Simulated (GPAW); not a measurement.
Here is a GPAW 26.7.0 calculation.

File run.py:

```python
from ase import Atoms
from ase.filters import FrechetCellFilter
from ase.io import write
from ase.optimize import BFGS
from ase.units import GPa
from gpaw import GPAW, PW

atoms = Atoms(['Pb', 'Te'],
              cell=[[0.0, 3.231, 3.231],
                    [3.231, 0.0, 3.231],
                    [3.231, 3.231, 0.0]],
              scaled_positions=[[0.0, 0.0, 0.0],
                                [0.5, 0.5, 0.5]],
              pbc=True)

calc = GPAW(mode=PW(600),
            xc='LDA',
            kpts={'size': (7, 7, 7), 'gamma': True},
            occupations={'name': 'methfessel-paxton', 'order': 0, 'width': 0.01},
            nbands=19,
            convergence={'density': 1e-05, 'forces': 0.0001},
            maxiter=150,
            txt='gpaw.txt')
atoms.calc = calc
opt = BFGS(FrechetCellFilter(atoms, scalar_pressure=1 * GPa), trajectory='relax.traj', logfile='-')
done = opt.run(fmax=0.02, steps=60)
calc.write('gs.gpw')
write('result.traj', atoms)
print('Converged:', done)
print('Cell:', atoms.cell.cellpar().round(4))
print('Volume:', round(atoms.get_volume(), 4))
print(atoms.get_scaled_positions().round(5))
```

Potentials or basis: the program's PAW data sets (release 1.2.1) made for this functional, pw.

Run with:

```console
$ OMP_NUM_THREADS=1 python run.py
```

Q: What does it give for the space group after relaxing (to 0.05 Å)?

A: Fm-3m (No. 225).

Q: Estimate the relaxed cell.

A: a = 4.472 Å, b = 4.472 Å, c = 4.472 Å, α = 60.00°, β = 60.00°, γ = 60.00°.

Q: Estimate the relaxed volume.

A: 31.61 Å³/atom.

Step by step:
```
step  energy change (eV)  largest force (eV/Å)  pressure (GPa)  volume (Å³)
   1              0.0000                0.0000           -2.02        67.46
   2             -0.0099                0.0000           -1.46        66.55
   3             -0.0138                0.0000            1.23        62.93
   4             -0.0158                0.0000            0.99        63.22
```

Caveat: the real-space grid changes only in steps as the cell moves. The run has no spin-orbit coupling, so splittings on Pb, Te are missing.

Cost: the LDA cell relaxation behind this (2 atoms in its input) took 67 s of wall time on one thread of Arm Neoverse V1. The host was shared with other jobs.
